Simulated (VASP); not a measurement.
# Al2O3 (Corundum) (R-3c) in VASP: further runs

Runs on Al2O3 (Corundum). Level: LDA. Tasks: single point.

Program: VASP 6.6.1. These are calculated values, not measurements. Logs are shortened: lines on timing, memory, paths and dates and some standing lists are left out, and cuts for length are marked.

## 1. The structure

It takes space group R-3c (No. 167, trigonal). The conventional cell has a = 4.760 Å, b = 4.760 Å, c = 12.996 Å, α = 90.00°, β = 90.00°, γ = 120.00°. Al (site symmetry 3) has 6 O at 1.85 to 1.97 Å as nearest neighbours. O (site symmetry 2) has 4 Al at 1.85 to 1.97 Å as nearest neighbours.

## 2. Single point, LDA

The input, INCAR:

```
SYSTEM = Al2O3
PREC = Accurate
ENCUT = 460
EDIFF = 1E-6
ISMEAR = 0
SIGMA = 0.05
LREAL = .FALSE.
LASPH = .TRUE.
NELM = 100
ALGO = Normal
ISIF = 2
LWAVE = .FALSE.
LCHARG = .FALSE.
NBANDS = 35
ADDGRID = .FALSE.
```

The input, KPOINTS:

```
regular mesh
0
G
  4 4 4
  0 0 0
```

The input, POSCAR:

```
Al2O3
1.0
    2.3802500000      1.3742379782      4.3318666667
   -2.3802500000      1.3742379782      4.3318666667
    0.0000000000     -2.7484759565      4.3318666667
Al O
4 6
Direct
    0.8521600000      0.8521600000      0.8521600000
    0.6478400000      0.6478400000      0.6478400000
    0.1478400000      0.1478400000      0.1478400000
    0.3521600000      0.3521600000      0.3521600000
    0.0566800000      0.7500000000      0.4433200000
    0.7500000000      0.4433200000      0.0566800000
    0.4433200000      0.0566800000      0.7500000000
    0.9433200000      0.2500000000      0.5566800000
    0.2500000000      0.5566800000      0.9433200000
    0.5566800000      0.9433200000      0.2500000000
```

Potentials or basis: VASP PAW LDA potentials, release 64 (Al, O).

Launch:

```console
> cat potpaw_LDA.64/Al/POTCAR potpaw_LDA.64/O/POTCAR > POTCAR
> mpirun -np 1 vasp_std > vasp.out
```

OUTCAR:

```text
SYSTEM = Al2O3
   PREC = Accurate
   ENCUT = 460
   EDIFF = 1E-6
   ISMEAR = 0
   LREAL = .FALSE.
   LASPH = .TRUE.
   NELM = 100
   ISIF = 2

 Found     13 irreducible k-points:

 Following reciprocal coordinates:
            Coordinates               Weight
  0.000000  0.000000  0.000000      1.000000
  0.250000  0.000000 -0.000000      6.000000
  0.500000  0.000000 -0.000000      3.000000
  0.250000  0.250000 -0.000000      6.000000
  0.500000  0.250000  0.000000     12.000000
 -0.250000  0.250000  0.000000      6.000000
   k-points           NKPTS =     13   k-points in BZ     NKDIM =     13   number of bands    NBANDS=     35
   number of dos      NEDOS =    301   number of ions     NIONS =     10
   total plane-waves  NPLWV =  46656
   dimension x,y,z NGX =    36 NGY =   36 NGZ =   36
   dimension x,y,z NGXF=    72 NGYF=   72 NGZF=   72
   ions per type =               4   6
   NGX,Y,Z   is equivalent  to a cutoff of  11.67, 11.67, 11.67 a.u.
   NGXF,Y,Z  is equivalent  to a cutoff of  23.33, 23.33, 23.33 a.u.
 SYSTEM =  Al2O3
   PREC   = accura    normal or accurate (medium, high low for compatibility)
   ISTART =      0    job   : 0-new  1-cont  2-samecut
   ICHARG =      2    charge: 1-file 2-atom 10-const
   ISPIN  =      1    spin polarized calculation?
   LNONCOLLINEAR =      F non collinear calculations
   LSORBIT =      F    spin-orbit coupling
   LASPH  =      T    aspherical Exc in radial PAW
   ENCUT  =  460.0 eV  33.81 Ry    5.81 a.u.   8.97  8.97  8.97*2*pi/ulx,y,z
   NELM   =    100;   NELMIN=  2; NELMDL= -5     # of ELM steps
   EDIFF  = 0.1E-05   stopping-criterion for ELM
   LREAL  =      F    real-space projection
   EDIFFG = 0.1E-04   stopping-criterion for IOM
   NSW    =      0    number of steps for IOM
   IBRION =     -1    ionic relax: 0-MD 1-quasi-New 2-CG
   NFREE  =      0    steps in history (QN), initial steepest desc. (CG)
   ISIF   =      2    stress and relaxation
   ISYM   =      2    0-nonsym 1-usesym 2-fastsym
   POTIM  = 0.5000    time-step for ionic-motion
   TEBEG  =    0.0;   TEEND  =   0.0 temperature during run
   PSTRESS=    0.0 pullay stress
   NELECT =      48.0000    total number of electrons
   NUPDOWN=      -1.0000    fix difference up-down
   EMIN   =  10.00;   EMAX   =-10.00  energy-range for DOS
   EFERMI =   0.00;   METHOD = LEGACY
   ISMEAR =     0;   SIGMA  =   0.05  broadening in eV -4-tet -1-fermi 0-gaus
   EFERMI_NEDOS =   21; number of points for ismear=-14 and -15
   IALGO  =     38    algorithm
   IMIX   =      4    mixing-type and parameters
     AMIX     =   0.40;   BMIX     =  1.00
     AMIX_MAG =   1.60;   BMIX_MAG =  1.00
  volume/ion in A,a.u.               =       8.50        57.37
  Fermi-wavevector in a.u.,A,eV,Ry     =   1.353064  2.556920 24.909299  1.830782
  Thomas-Fermi vector in A             =   2.480350
   LORBIT       =      0    0 simple, 1 ext, 2 COOP (PROOUT), +10 PAW based schemes
   GGA     = CA    functional components
   LHFCALC =     F    Hartree Fock is set to
   AEXX    =    0.0000 exact exchange contribution
   IVDW    =     0    specifies the selected vdW correction
   LEPSILON=     F    determine dielectric tensor
   LRPA    =     F    only Hartree local field effects (RPA)
 non-spin polarized calculation
 Gauss-broadening in eV      SIGMA  =   0.05
  energy-cutoff  :      460.00
  volume of cell :       85.02
 maximum number of plane-waves:      1928
   NGX = 17   NGY = 17   NGZ = 17

 number of electron      48.0000015 magnetization

 Free energy of the ion-electron system (eV)
  ---------------------------------------------------
  ext. energy  EPLUGINS =         0.00000000
  ---------------------------------------------------
  free energy    TOTEN  =       -83.11075379 eV

  energy without entropy =      -83.11075379  energy(sigma->0) =      -83.11075379

 E-fermi :   6.0930     XC(G=0): -12.1649

 val. band max:        5.8286118682   @ k =   0.0000   0.0000   0.0000
 cond. band min:      11.9962370325   @ k =   0.0000   0.0000   0.0000
 fundamental gap:      6.1676251643
 Fermi energy:         6.0930022039

 k-point     1 :       0.0000    0.0000    0.0000
  band No.  band energies     occupation
      1     -13.1910      2.00000
      2     -10.7598      2.00000
      3     -10.4666      2.00000
      4     -10.4666      2.00000
      5     -10.1406      2.00000
      6     -10.1406      2.00000
      7      -1.1645      2.00000
      8      -0.1486      2.00000
      9       0.2058      2.00000
     10       0.2058      2.00000
     11       1.3457      2.00000
     12       1.4203      2.00000
     13       1.4203      2.00000
     14       2.4294      2.00000
     15       2.8167      2.00000
     16       4.3790      2.00000
     17       4.3790      2.00000
     18       4.5154      2.00000
     19       4.5154      2.00000
     20       5.3315      2.00000
     21       5.3315      2.00000
     22       5.7876      2.00000
     23       5.7876      2.00000
     24       5.8286      2.00000
     25      11.9962      0.00000
     26      14.7849      0.00000
     27      16.3294      0.00000
     28      17.1585      0.00000
     29      17.1585      0.00000
     30      17.2802      0.00000
     31      17.9450      0.00000
     32      17.9450      0.00000
     33      17.9676      0.00000
     34      19.1794      0.00000
     35      20.2036      0.00000

 k-point     2 :       0.2500    0.0000   -0.0000
  band No.  band energies     occupation
      1     -12.8637      2.00000
      2     -11.0328      2.00000
      3     -10.5529      2.00000
      4     -10.5188      2.00000
      5     -10.2848      2.00000
      6     -10.1744      2.00000
      7      -0.8881      2.00000
      8      -0.3531      2.00000
      9      -0.1705      2.00000
     10       0.6675      2.00000
     11       1.1614      2.00000
     12       1.5887      2.00000
     13       2.8648      2.00000
     14       3.1112      2.00000
     15       3.4389      2.00000
     16       3.7307      2.00000
     17       3.9697      2.00000
     18       4.3704      2.00000
     19       4.4257      2.00000
     20       4.4982      2.00000
     21       5.0584      2.00000
     22       5.3793      2.00000
     23       5.6765      2.00000
     24       5.7171      2.00000
     25      13.2302      0.00000
     26      15.6689      0.00000
     27      15.7774      0.00000
     28      16.3769      0.00000
     29      16.6093      0.00000
     30      16.9295      0.00000
     31      18.1270      0.00000
     32      18.2660      0.00000
     33      18.3649      0.00000
     34      18.7797      0.00000
     35      19.5124      0.00000

 k-point     3 :       0.5000    0.0000   -0.0000
  band No.  band energies     occupation
      1     -12.0012      2.00000
      2     -12.0012      2.00000
      3     -10.4876      2.00000
      4     -10.4876      2.00000
      5     -10.3543      2.00000
      6     -10.3543      2.00000
      7      -0.6940      2.00000
      8      -0.6940      2.00000
      9       0.5761      2.00000
     10       0.5761      2.00000
     11       2.1947      2.00000
     12       2.1947      2.00000
     13       2.3637      2.00000
     14       2.3637      2.00000
     15       3.5934      2.00000
     16       3.5934      2.00000
     17       4.2605      2.00000
     18       4.2605      2.00000
     19       4.4812      2.00000
     20       4.4812      2.00000
     21       4.9085      2.00000
     22       4.9085      2.00000
     23       5.5546      2.00000
     24       5.5546      2.00000
     25      15.1329      0.00000
     26      15.1329      0.00000
     27      15.2963      0.00000
     28      15.2963      0.00000
     29      17.3626      0.00000
     30      17.3626      0.00000
     31      17.7275      0.00000
     32      17.7275      0.00000
     33      18.3837      0.00000
     34      18.3839      0.00000
     35      18.7602      0.00000

 k-point     4 :       0.2500    0.2500   -0.0000
  band No.  band energies     occupation
      1     -12.7784      2.00000
      2     -10.9214      2.00000
      3     -10.6978      2.00000
      4     -10.5333      2.00000
      5     -10.4801      2.00000
      6     -10.1124      2.00000
      7      -0.5847      2.00000
      8      -0.4521      2.00000
      9       0.2180      2.00000
     10       0.9003      2.00000
     11       1.0021      2.00000
     12       1.5362      2.00000
     13       2.6026      2.00000
     14       3.2406      2.00000
     15       3.4746      2.00000
     16       3.6372      2.00000
     17       3.8771      2.00000
     18       4.0712      2.00000
     19       4.3873      2.00000
     20       4.8334      2.00000
     21       4.8528      2.00000
     22       5.2300      2.00000
     23       5.5614      2.00000
     24       5.6627      2.00000
     25      13.4862      0.00000
     26      15.7384      0.00000
     27      15.7991      0.00000
     28      16.3478      0.00000
     29      16.8576      0.00000
     30      17.0787      0.00000
     31      17.4370      0.00000
     32      18.1996      0.00000
     33      18.7613      0.00000
     34      19.0520      0.00000
     35      19.3528      0.00000

 k-point     5 :       0.5000    0.2500    0.0000
  band No.  band energies     occupation
      1     -12.1363      2.00000
      2     -11.4839      2.00000
      3     -10.8673      2.00000
      4     -10.6763      2.00000
      5     -10.5250      2.00000
      6     -10.1132      2.00000
      7      -0.3259      2.00000
      8      -0.0482      2.00000
      9       0.2102      2.00000
     10       0.9242      2.00000
     11       1.6187      2.00000
     12       1.7231      2.00000
     13       2.4321      2.00000
     14       2.6108      2.00000
     15       3.3422      2.00000
     16       3.6134      2.00000
     17       4.0882      2.00000
     18       4.3625      2.00000
     19       4.4786      2.00000
     20       4.5712      2.00000
     21       4.8798      2.00000
     22       5.0466      2.00000
     23       5.4147      2.00000
     24       5.4744      2.00000
     25      14.7617      0.00000
     26      15.4417      0.00000
     27      15.5883      0.00000
     28      16.0465      0.00000
     29      16.0771      0.00000
     30      16.6694      0.00000
     31      17.3244      0.00000
     32      18.1923      0.00000
     33      18.4438      0.00000
     34      18.9446      0.00000
     35      19.2111      0.00000

 k-point     6 :      -0.2500    0.2500    0.0000
  band No.  band energies     occupation
      1     -12.3520      2.00000
      2     -11.3547      2.00000
      3     -10.8941      2.00000
      4     -10.4478      2.00000
      5     -10.3678      2.00000
      6     -10.2945      2.00000
      7      -0.5025      2.00000
      8      -0.2521      2.00000
      9       0.0654      2.00000
     10       0.6996      2.00000
     11       1.4229      2.00000
     12       1.6293      2.00000
     13       2.8962      2.00000
     14       3.2048      2.00000
     15       3.2810      2.00000
     16       3.7698      2.00000
     17       4.1484      2.00000
     18       4.1821      2.00000
     19       4.3341      2.00000
     20       4.4117      2.00000
     21       4.9010      2.00000
     22       5.2295      2.00000
     23       5.5222      2.00000
     24       5.6583      2.00000
     25      14.4512      0.00000
     26      15.1217      0.00000
     27      15.4575      0.00000
     28      15.9983      0.00000
     29      16.1958      0.00000
     30      16.7289      0.00000
     31      17.6382      0.00000
     32      18.2602      0.00000
     33      18.5546      0.00000
     34      18.7049      0.00000
     35      19.3068      0.00000

 [... further k-points ...]
[... 5 lines left out ...]
  --------------------------------------------------------------------------------------
  -------------------------------------------------------------------------------------
  Total       -2.7869537     -2.7869537     -3.0005814      0.0000000      0.0000000      0.0000000
  in kB      -52.5205763    -52.5205763    -56.5464234      0.0000000      0.0000000      0.0000000
  external PRESSURE =     -53.8625254 kB  Pullay stress =       0.0000000 kB

 VOLUME and BASIS-vectors are now :
 -----------------------------------------------------------------------------
  energy-cutoff  :      460.00
  volume of cell :       85.02
      direct lattice vectors                 reciprocal lattice vectors
     2.380250000  1.374237978  4.331866667     0.210061968  0.121279334  0.076949121
    -2.380250000  1.374237978  4.331866667    -0.210061968  0.121279334  0.076949121
     0.000000000 -2.748475957  4.331866667     0.000000000 -0.242558668  0.076949121

 POSITION                                       TOTAL-FORCE (eV/Angst)
 -----------------------------------------------------------------------------------
      0.00000     -0.00000     11.07433         0.000000      0.000000     -0.057084
      0.00000     -0.00000      8.41907         0.000000     -0.000000      0.057084
      0.00000     -0.00000      1.92127         0.000000     -0.000000      0.057084
      0.00000     -0.00000      4.57653         0.000000      0.000000     -0.057084
     -1.65027     -0.10988      5.41483        -0.060828     -0.105357     -0.000000
      0.72998      1.48412      5.41483        -0.060828      0.105357     -0.000000
      0.92030     -1.37424      5.41483         0.121656     -0.000000     -0.000000
      1.65027      0.10988      7.58077         0.060828      0.105357     -0.000000
     -0.72998     -1.48412      7.58077         0.060828     -0.105357     -0.000000
     -0.92030      1.37424      7.58077        -0.121656     -0.000000     -0.000000
 -----------------------------------------------------------------------------------
    total drift:                               -0.000000      0.000000     -0.000000

  FREE ENERGIE OF THE ION-ELECTRON SYSTEM (eV)
  ---------------------------------------------------
  free  energy   TOTEN  =       -83.1107537867 eV

  energy  without entropy=      -83.1107537867  energy(sigma->0) =      -83.11075379
```

It took 44 s on 1 thread of AMD EPYC 7R43 (Zen 3), shared host; peak memory 0.14 GiB.

These settings aren't checked as converged: the numbers below hold their error.

What came out:

* Free energy: -83.1108 eV
* Pressure: -5.4 GPa
* Largest force: 0.122 eV/Å
* Band gap on the k mesh: 6.17 eV, direct

Caveat: the cutoff is under 1.25 times the usual one of these potentials, so pressure, stress and relaxed cells hold a basis-set (Pulay) error.

## 3. Single point, LDA

Changes to INCAR since step 2:

```diff
@@ -3,3 +3,3 @@
 ENCUT = 460
-EDIFF = 1E-6
+EDIFF = 1E-7
 ISMEAR = 0
@@ -7,3 +7,3 @@
 LREAL = .FALSE.
-LASPH = .TRUE.
+LASPH = .FALSE.
 NELM = 100
```

KPOINTS is that of step 2.

POSCAR is that of step 2.

Potentials or basis: VASP PAW LDA potentials, release 64 (Al, O).

Launch:

```console
> cat potpaw_LDA.64/Al/POTCAR potpaw_LDA.64/O/POTCAR > POTCAR
> mpirun -np 1 vasp_std > vasp.out
```

Run time: 48 s. Hardware: 1 thread of AMD EPYC 7R43 (Zen 3), shared host; peak memory 0.13 GiB.

These settings aren't checked as converged: the numbers below hold their error.

Results:

| Item | Value |
| --- | --- |
| Free energy | -83.1108 eV |
| Pressure | -5.3 GPa |
| Largest force | 0.122 eV/Å |
| Band gap on the k mesh | 6.17 eV, direct |

Caveat: the cutoff is under 1.25 times the usual one of these potentials, so pressure, stress and relaxed cells hold a basis-set (Pulay) error.

## 4. Single point, LDA

Changes to INCAR since step 3:

```diff
@@ -2,3 +2,3 @@
 PREC = Accurate
-ENCUT = 460
+ENCUT = 220
 EDIFF = 1E-7
@@ -7,3 +7,3 @@
 LREAL = .FALSE.
-LASPH = .FALSE.
+LASPH = .TRUE.
 NELM = 100
```

The input, KPOINTS:

```
regular mesh
0
G
  6 6 6
  0 0 0
```

POSCAR is that of step 3.

Launch:

```console
> cat potpaw_LDA.64/Al/POTCAR potpaw_LDA.64/O/POTCAR > POTCAR
> mpirun -np 1 vasp_std > vasp.out
```

Run time: 41 s. Hardware: 1 thread of AMD EPYC 7R43 (Zen 3), shared host; peak memory 0.1 GiB.

The run converged, but a check on its numbers failed (symmetry, net force, bounds or a known fault of this set-up), so they aren't taken as properties of the crystal.

Caveat: the cutoff lies under the usual one of these potentials, so the numbers hold a large basis-set error; the pressure on the cell as given is tens of GPa.

## 5. Single point, LDA

Changes to INCAR since step 4:

```diff
@@ -2,3 +2,3 @@
 PREC = Accurate
-ENCUT = 220
+ENCUT = 340
 EDIFF = 1E-7
```

The input, KPOINTS:

```
regular mesh
0
G
  5 5 5
  0 0 0
```

POSCAR is that of step 4.

Launch:

```console
> cat potpaw_LDA.64/Al/POTCAR potpaw_LDA.64/O/POTCAR > POTCAR
> mpirun -np 1 vasp_std > vasp.out
```

It took 45 s on 1 thread of AMD EPYC 7R43 (Zen 3), shared host; peak memory 0.12 GiB.

The run converged, but a check on its numbers failed (symmetry, net force, bounds or a known fault of this set-up), so they aren't taken as properties of the crystal.

Caveat: the cutoff lies under the usual one of these potentials, so the numbers hold a large basis-set error; the pressure on the cell as given is tens of GPa.

## 6. Single point, LDA

Changes to INCAR since step 5:

```diff
@@ -2,3 +2,3 @@
 PREC = Accurate
-ENCUT = 340
+ENCUT = 650
 EDIFF = 1E-7
```

The input, KPOINTS:

```
regular mesh
0
G
  4 4 4
  0 0 0
```

POSCAR is that of step 5.

Potentials or basis: VASP PAW LDA potentials, release 64 (Al, O).

Launch:

```console
> cat potpaw_LDA.64/Al/POTCAR potpaw_LDA.64/O/POTCAR > POTCAR
> mpirun -np 1 vasp_std > vasp.out
```

It took 2.3 min on 1 thread of AMD EPYC 7R43 (Zen 3), shared host; peak memory 0.21 GiB.

These settings aren't checked as converged: the numbers below hold their error.

Results:

| Quantity | Value |
| --- | --- |
| Free energy | -83.1227 eV |
| Pressure | -5.0 GPa |
| Largest force | 0.127 eV/Å |
| Band gap on the k mesh | 6.17 eV, direct |

## 7. The reference run

An earlier run on the cell as given: functional PBE; potentials or basis VASP PAW PBE potentials, release 64 (Al, O); cutoff 520 eV; k mesh 7 × 7 × 7; occupations fermi-dirac, width 0.05 eV; no spin polarisation.

- Pressure: 7.2 GPa
- Largest force: 0.027 eV/Å
- Band gap on the k mesh: 6.22 eV, direct
